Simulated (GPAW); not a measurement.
# Ir (Fm-3m) in GPAW: a series of runs

Aim: see how the results for Ir move with the level of theory and the settings. Levels: PBEsol+D3(BJ), PBEsol+D4, RPBE+D3(BJ). Tasks: relaxation of cell and atoms.

Program: GPAW 26.7.0. These are calculated values, not measurements. Logs are shortened: lines on timing, memory, paths and dates and some standing lists are left out, and cuts for length are marked. The log counts tension as positive stress, the text compression.

**1. Starting point**

The structure is cubic, space group Fm-3m (No. 225). Conventional cell: a = 3.831 Å, b = 3.831 Å, c = 3.831 Å, α = 90.00°, β = 90.00°, γ = 90.00°. Ir (site symmetry m-3m) is surrounded by 12 Ir at 2.71 Å.

**2. Relaxation of cell and atoms, PBEsol+D3(BJ)**

File run.py:

```python
from ase.calculators.mixing import SumCalculator
from ase.filters import FrechetCellFilter
from ase.io import read, write
from ase.optimize import FIRE
from dftd3.ase import DFTD3
from gpaw import GPAW, PW, setup_paths

setup_paths.insert(0, '.')

atoms = read('POSCAR')

calc = GPAW(mode=PW(600),
            xc='PBEsol',
            kpts={'size': (12, 12, 12), 'gamma': True},
            occupations={'name': 'fermi-dirac', 'width': 0.05},
            nbands=16,
            convergence={'density': 1e-05, 'forces': 0.0001},
            maxiter=150,
            txt='gpaw.txt')
atoms.calc = SumCalculator([calc, DFTD3(method='pbesol', damping='d3bj')])
opt = FIRE(FrechetCellFilter(atoms), trajectory='relax.traj', logfile='-')
done = opt.run(fmax=0.02, steps=60)
calc.write('gs.gpw')
write('result.traj', atoms)
print('Converged:', done)
print('Cell:', atoms.cell.cellpar().round(4))
print('Volume:', round(atoms.get_volume(), 4))
print(atoms.get_scaled_positions().round(5))
```

File POSCAR:

```
Ir
1.0
    0.0000000000      1.9156000000      1.9156000000
    1.9156000000      0.0000000000      1.9156000000
    1.9156000000      1.9156000000      0.0000000000
Ir
1
Direct
    0.0000000000      0.0000000000      0.0000000000
```

Potentials or basis: PAW data sets generated in the run's folder for this functional, pw.

Launch:

```bash
$ gpaw-setup -f PBEsol Ir
$ OMP_NUM_THREADS=1 python run.py
```

gpaw.txt:

```text
__  _  _
 | _ |_)|_||  |
 |__||  | ||/\| - 26.7.0

Input parameters:
  mode=PW(ecut=600.0),
  convergence={'density': 1e-05, 'forces': 0.0001},
  kpts=MonkhorstPack(size=(12, 12, 12), gamma=True),
  maxiter=150,
  nbands=16,
  occupations=Occupations(name='fermi-dirac', width=0.05),
  xc=XC(name='PBEsol')

Diagonalizing LCAO Hamiltonian
Converting LCAO to pw mode

       Ir

Atoms  # Å, Bohr magnetons
|   | symbol |        x |        y |        z |    initial magnetic moments |
|---|--------|----------|----------|----------|-----------------------------|
| 0 |     Ir | 0.000000 | 0.000000 | 0.000000 | ( 0.0000,  0.0000,  0.0000) |

Unit cell  # Å
| periodic |        x |        y |        z |  lengths |    angles |
|----------|----------|----------|----------|----------|-----------|
|      yes | 0.000000 | 1.915600 | 1.915600 | 2.709068 | 60.000000 |
|      yes | 1.915600 | 0.000000 | 1.915600 | 2.709068 | 60.000000 |
|      yes | 1.915600 | 1.915600 | 0.000000 | 2.709068 | 60.000000 |

Number of symmetries: 48
Symmetry operations  # r_c * U_cc + t_c -> r_c
|    | kind |            matrix            |
|----|------|------------------------------|
|  0 |  σ   |  1, 0, 0,  1, 0,-1,  1,-1, 0 |
|  1 |  C2  |  1, 0, 0,  1,-1, 0,  1, 0,-1 |
|  2 |  E   |  1, 0, 0,  0, 1, 0,  0, 0, 1 |
|  3 |  σ   |  1, 0, 0,  0, 0, 1,  0, 1, 0 |
|  4 |  C4  |  1, 0,-1,  1, 0, 0,  1,-1, 0 |
|  5 |  S6  |  1, 0,-1,  1,-1, 0,  1, 0, 0 |
|  6 |  σ   |  1, 0,-1,  0, 1,-1,  0, 0,-1 |
|  7 |  C3  |  1, 0,-1,  0, 0,-1,  0, 1,-1 |
|  8 |  S6  |  1,-1, 0,  1, 0, 0,  1, 0,-1 |
|  9 |  C4  |  1,-1, 0,  1, 0,-1,  1, 0, 0 |
| 10 |  C3  |  1,-1, 0,  0,-1, 1,  0,-1, 0 |
| 11 |  σ   |  1,-1, 0,  0,-1, 0,  0,-1, 1 |
| 12 |  σ   |  0, 1, 0,  1, 0, 0,  0, 0, 1 |
| 13 |  C4  |  0, 1, 0,  0, 1,-1, -1, 1, 0 |
| 14 |  C3  |  0, 1, 0,  0, 0, 1,  1, 0, 0 |
| 15 |  S6  |  0, 1, 0, -1, 1, 0,  0, 1,-1 |
| 16 |  C2  |  0, 1,-1,  1, 0,-1,  0, 0,-1 |
[... 17 lines left out ...]
| 34 |  S4  |  0,-1, 0,  0,-1, 1,  1,-1, 0 |
| 35 |  C2  |  0,-1, 0, -1, 0, 0,  0, 0,-1 |
| 36 |  C2  | -1, 1, 0,  0, 1, 0,  0, 1,-1 |
| 37 |  S6  | -1, 1, 0,  0, 1,-1,  0, 1, 0 |
| 38 |  S4  | -1, 1, 0, -1, 0, 1, -1, 0, 0 |
| 39 |  C3  | -1, 1, 0, -1, 0, 0, -1, 0, 1 |
| 40 |  S6  | -1, 0, 1,  0, 0, 1,  0,-1, 1 |
| 41 |  C2  | -1, 0, 1,  0,-1, 1,  0, 0, 1 |
| 42 |  C3  | -1, 0, 1, -1, 1, 0, -1, 0, 0 |
| 43 |  S4  | -1, 0, 1, -1, 0, 0, -1, 1, 0 |
| 44 |  C2  | -1, 0, 0,  0, 0,-1,  0,-1, 0 |
| 45 |  i   | -1, 0, 0,  0,-1, 0,  0, 0,-1 |
| 46 |  σ   | -1, 0, 0, -1, 1, 0, -1, 0, 1 |
| 47 |  C2  | -1, 0, 0, -1, 0, 1, -1, 1, 0 |

BZ-sampling:
  Number of BZ points: 1728
  Number of IBZ points: 72

  Monkhorst-Pack size: [12, 12, 12]
  Monkhorst-Pack shift: [0.041666666666666664, 0.041666666666666664, 0.041666666666666664]

K-points  # in reciprocal-cell coordinates
|     |                                coordinates |     weight |
|-----|--------------------------------------------|------------|
|   0 | ( -0.00000000,  -0.00000000,  -0.00000000) | 0.00057870 |
|   1 | (  0.08333333,   0.08333333,  -0.00000000) | 0.00347222 |
|   2 | (  0.08333333,   0.08333333,   0.08333333) | 0.00462963 |
|   3 | (  0.16666667,   0.08333333,   0.08333333) | 0.00694444 |
|   4 | (  0.16666667,   0.16666667,  -0.00000000) | 0.00347222 |
|   5 | (  0.16666667,   0.16666667,   0.08333333) | 0.01388889 |
|   6 | (  0.16666667,   0.16666667,   0.16666667) | 0.00462963 |
|   7 | (  0.25000000,   0.16666667,   0.08333333) | 0.01388889 |
|   8 | (  0.25000000,   0.16666667,   0.16666667) | 0.01388889 |
|   9 | (  0.25000000,   0.25000000,  -0.00000000) | 0.00347222 |
| ... |                                            |            |
|  71 | (  0.50000000,   0.50000000,   0.50000000) | 0.00231481 |

Plane wave coefficients: 495
Cutoff: 600.0 eV

Spin-components: 1 (collinear spins)
Bands:           16
Projectors:      6
Spin-degeneracy: 2
Datatype:        complex128

Parallelization:
  kpt:    1
  domain: 1
  band:   1

Density:
  Valence electrons: 15.0
  Components: 1
  Grid points: [16 16 16]
  Charge: 0.0  # |e|

Potential:
  Grid points: [16 16 16]

species:
  Ir:
    name:    Iridium
    Z:       77.0
    valence: 15
    core:    62
    charge:  0.0  # [|e|]
    compensation charges:
      type: gauss
      rc: 0.40  # [Å]
      lmax: 2
    cutoffs:
      filter: 2.40  # [Å]
      core: 2.36  # [Å]
    projectors
    | kind |    occ | energy [eV] | rcut [Å] |
    |------|--------|-------------|----------|
    |   6s |  2.000 |      -6.350 |    1.296 |
    |   5p |  6.000 |     -54.763 |    1.328 |
    |   6p |  0.000 |      -1.184 |    1.328 |
    |   5d |  7.000 |      -7.197 |    1.286 |
    |    s |        |      20.861 |    1.296 |
    |    d |        |      20.014 |    1.286 |
[... 119 lines left out ...]
|      yes |  1.898482 | 0.000000 |  1.898482 | 2.684859 | 60.000000 |
|      yes |  1.898482 | 1.898482 | -0.000000 | 2.684859 | 60.000000 |

Number of symmetries: 48
Symmetry operations  # r_c * U_cc + t_c -> r_c
|    | kind |            matrix            |
|----|------|------------------------------|
|  0 |  σ   |  1, 0, 0,  1, 0,-1,  1,-1, 0 |
|  1 |  C2  |  1, 0, 0,  1,-1, 0,  1, 0,-1 |
|  2 |  E   |  1, 0, 0,  0, 1, 0,  0, 0, 1 |
|  3 |  σ   |  1, 0, 0,  0, 0, 1,  0, 1, 0 |
|  4 |  C4  |  1, 0,-1,  1, 0, 0,  1,-1, 0 |
|  5 |  S6  |  1, 0,-1,  1,-1, 0,  1, 0, 0 |
|  6 |  σ   |  1, 0,-1,  0, 1,-1,  0, 0,-1 |
|  7 |  C3  |  1, 0,-1,  0, 0,-1,  0, 1,-1 |
|  8 |  S6  |  1,-1, 0,  1, 0, 0,  1, 0,-1 |
|  9 |  C4  |  1,-1, 0,  1, 0,-1,  1, 0, 0 |
| 10 |  C3  |  1,-1, 0,  0,-1, 1,  0,-1, 0 |
| 11 |  σ   |  1,-1, 0,  0,-1, 0,  0,-1, 1 |
| 12 |  σ   |  0, 1, 0,  1, 0, 0,  0, 0, 1 |
| 13 |  C4  |  0, 1, 0,  0, 1,-1, -1, 1, 0 |
| 14 |  C3  |  0, 1, 0,  0, 0, 1,  1, 0, 0 |
| 15 |  S6  |  0, 1, 0, -1, 1, 0,  0, 1,-1 |
| 16 |  C2  |  0, 1,-1,  1, 0,-1,  0, 0,-1 |
[... 17 lines left out ...]
| 34 |  S4  |  0,-1, 0,  0,-1, 1,  1,-1, 0 |
| 35 |  C2  |  0,-1, 0, -1, 0, 0,  0, 0,-1 |
| 36 |  C2  | -1, 1, 0,  0, 1, 0,  0, 1,-1 |
| 37 |  S6  | -1, 1, 0,  0, 1,-1,  0, 1, 0 |
| 38 |  S4  | -1, 1, 0, -1, 0, 1, -1, 0, 0 |
| 39 |  C3  | -1, 1, 0, -1, 0, 0, -1, 0, 1 |
| 40 |  S6  | -1, 0, 1,  0, 0, 1,  0,-1, 1 |
| 41 |  C2  | -1, 0, 1,  0,-1, 1,  0, 0, 1 |
| 42 |  C3  | -1, 0, 1, -1, 1, 0, -1, 0, 0 |
| 43 |  S4  | -1, 0, 1, -1, 0, 0, -1, 1, 0 |
| 44 |  C2  | -1, 0, 0,  0, 0,-1,  0,-1, 0 |
| 45 |  i   | -1, 0, 0,  0,-1, 0,  0, 0,-1 |
| 46 |  σ   | -1, 0, 0, -1, 1, 0, -1, 0, 1 |
| 47 |  C2  | -1, 0, 0, -1, 0, 1, -1, 1, 0 |

BZ-sampling:
  Number of BZ points: 1728
  Number of IBZ points: 72

  Monkhorst-Pack size: [12, 12, 12]
  Monkhorst-Pack shift: [0.041666666666666664, 0.041666666666666664, 0.041666666666666664]

K-points  # in reciprocal-cell coordinates
|     |                                coordinates |     weight |
|-----|--------------------------------------------|------------|
|   0 | ( -0.00000000,  -0.00000000,  -0.00000000) | 0.00057870 |
|   1 | (  0.08333333,   0.08333333,  -0.00000000) | 0.00347222 |
|   2 | (  0.08333333,   0.08333333,   0.08333333) | 0.00462963 |
|   3 | (  0.16666667,   0.08333333,   0.08333333) | 0.00694444 |
|   4 | (  0.16666667,   0.16666667,  -0.00000000) | 0.00347222 |
|   5 | (  0.16666667,   0.16666667,   0.08333333) | 0.01388889 |
|   6 | (  0.16666667,   0.16666667,   0.16666667) | 0.00462963 |
|   7 | (  0.25000000,   0.16666667,   0.08333333) | 0.01388889 |
|   8 | (  0.25000000,   0.16666667,   0.16666667) | 0.01388889 |
|   9 | (  0.25000000,   0.25000000,  -0.00000000) | 0.00347222 |
| ... |                                            |            |
|  71 | (  0.50000000,   0.50000000,   0.50000000) | 0.00231481 |

Plane wave coefficients: 471
Cutoff: 600.0 eV

Spin-components: 1 (collinear spins)
Bands:           16
Projectors:      6
Spin-degeneracy: 2
Datatype:        complex128

Parallelization:
  kpt:    1
  domain: 1
  band:   1

Density:
  Valence electrons: 15.0
  Components: 1
  Grid points: [16 16 16]
  Charge: 0.0  # |e|

Potential:
  Grid points: [16 16 16]

species:
  Ir:
    name:    Iridium
    Z:       77.0
    valence: 15
    core:    62
    charge:  0.0  # [|e|]
    compensation charges:
      type: gauss
      rc: 0.40  # [Å]
      lmax: 2
    cutoffs:
      filter: 2.40  # [Å]
      core: 2.36  # [Å]
    projectors
    | kind |    occ | energy [eV] | rcut [Å] |
    |------|--------|-------------|----------|
    |   6s |  2.000 |      -6.350 |    1.296 |
    |   5p |  6.000 |     -54.763 |    1.328 |
    |   6p |  0.000 |      -1.184 |    1.328 |
    |   5d |  7.000 |      -7.197 |    1.286 |
    |    s |        |      20.861 |    1.296 |
    |    d |        |      20.014 |    1.286 |

    Using partial waves for Ir as LCAO basis

Reference energy: -484347.881821  # eV

eigensolver:
  PPCG
  Converge bands: occupied
  niter=2

density mixing:
  MSR1-Mixer
  Pratt-step length: 0.05
  Maximum mixing coefficient: 0.75
  Old densities: 10
  SVD Regularization: 0.005
  Good broyden scale: 1.0
  Trust region scale: 1.0
  Backstep threshold: 4.0
  History deletion threshold: 6.0
  Fourier metric: weight=20.0, sigma=0.015

occupation numbers:
  Fermi-Dirac:
    width: 0.0500  # eV

poisson solver:
  ecut: 4800.0  # eV

xc functional:
  name: PBEsol with 2 nearest neighbor stencil

convergence criteria:
- Maximum integral of absolute [dens]ity change: 1e-05 electrons / valence electron
- Maximum change in the atomic [forces] across last 2 cycles: 0.0001 eV/Ang OR
Maximum error relative to the maximum force is below inf
- Maximum [total energy] change in last 3 cyles: 0.0005 eV / valence electron
- Maximum integral of absolute [eigenst]ate change: 4e-08 eV^2 / valence electron
maximum number of iterations: 150

SCF iterations
|iter     | |      energy | eigst |  dens |force |
|---------|-|-------------|-------|-------|------|
|iter:   1| |  -10.385851 | -1.48 |       |      |
|iter:   2| |  -10.380100 | -4.46 | -1.77 |      |
|iter:   3| |  -10.358240 | -3.35 | -1.82 |      |
|iter:   4| |  -10.359057 | -4.42 | -2.72 |      |
|iter:   5| |  -10.359541c| -4.16 | -3.00 |      |
|iter:   6| |  -10.359540c| -7.16 | -4.13 |      |
|iter:   7| |  -10.359540c| -7.85c| -4.44 |      |
|iter:   8| |  -10.359540c| -9.45c| -5.80c|      |
|iter:   9| |  -10.359540c|-10.31c| -6.15c|-24.95c|

Converged in 9 steps
Energy contributions relative to reference atoms: (reference = -484347.881821)

Energy contributions:
  Kinetic:           7.364693
  Coulomb:          -6.369536
  Zero:             -0.254655
  External:          0.000000
  Xc:              -11.097805
  Entropy:          -0.004473
  Spinorbit:         0.000000
  ----------------------------
  Free energy:     -10.361777
  Extrapolated:    -10.359540

dipole moment: (-13.817952, -13.817952, -13.817952)  # |e|*Ang

Fermi level: 15.540
Eigenvalues  # (at kpt = [-0.000, -0.000, -0.000])
| band index |      eig [eV] | occ [0-2] |
|------------|---------------|-----------|
|          0 |       -34.002 |     2.000 |
|          1 |       -34.002 |     2.000 |
|          2 |       -34.002 |     2.000 |
|          3 |         4.030 |     2.000 |
|          4 |        11.409 |     2.000 |
|          5 |        11.409 |     2.000 |
[... 8 lines left out ...]
|         14 |        50.089 |     0.000 |
|         15 |        50.089 |     0.000 |

No gap
No difference between direct/indirect transitions

Stress tensor  # eV/Ang^3
|         x |         y |         z |
|-----------|-----------|-----------|
| -0.055694 | -0.000000 |  0.000000 |
| -0.000000 | -0.055694 |  0.000000 |
|  0.000000 |  0.000000 | -0.055694 |

Forces  # eV/Ang
|        x |       y |       z |
|----------|---------|---------|
| -0.00000 | 0.00000 | 0.00000 |  # Ir   0

# Writing to gs.gpw (mode='')
```

It took 17 s on 1 thread of Arm Neoverse V2, shared host; peak memory 0.16 GiB.

What came out:

```yaml
Free_energy: -11.1002 eV
Relaxed_volume: 13.69 Å³/atom
Relaxed_cell: a = 2.685 Å, b = 2.685 Å, c = 2.685 Å, α = 60.00°, β = 60.00°, γ = 60.00°
Space_group_after_relaxing_to_0.05_Å: Fm-3m (No. 225)
Energy_gained_by_relaxing: 11.7 meV/atom
Ionic_steps: 2
Pressure_after_relaxing: 0.2 GPa
Band_gap_on_the_k_mesh: none (metal or under the smearing width)
Dispersion_energy_per_atom: -0.738 eV
```

Step by step:
```tsv
step	energy change (eV)	largest force (eV/Å)	pressure (GPa)	volume (Å³)
1	0.0000	0.0000	-10.23	14.06
2	-0.0117	0.0000	0.22	13.69
```

Final structure:
```yaml
crystal:
  lattice:
    - [0.00000, 1.89848, 1.89848]
    - [1.89848, 0.00000, 1.89848]
    - [1.89848, 1.89848, 0.00000]
  atoms:
    - { symbol: Ir, position: [0.00000, 0.00000, 0.00000] }
```

Caveat: the real-space grid changes only in steps as the cell moves; pairwise dispersion overbinds metals, which lowers pressure and volume. The run has no spin-orbit coupling, so splittings on Ir are missing.

(Continued in part 2 of 2.)
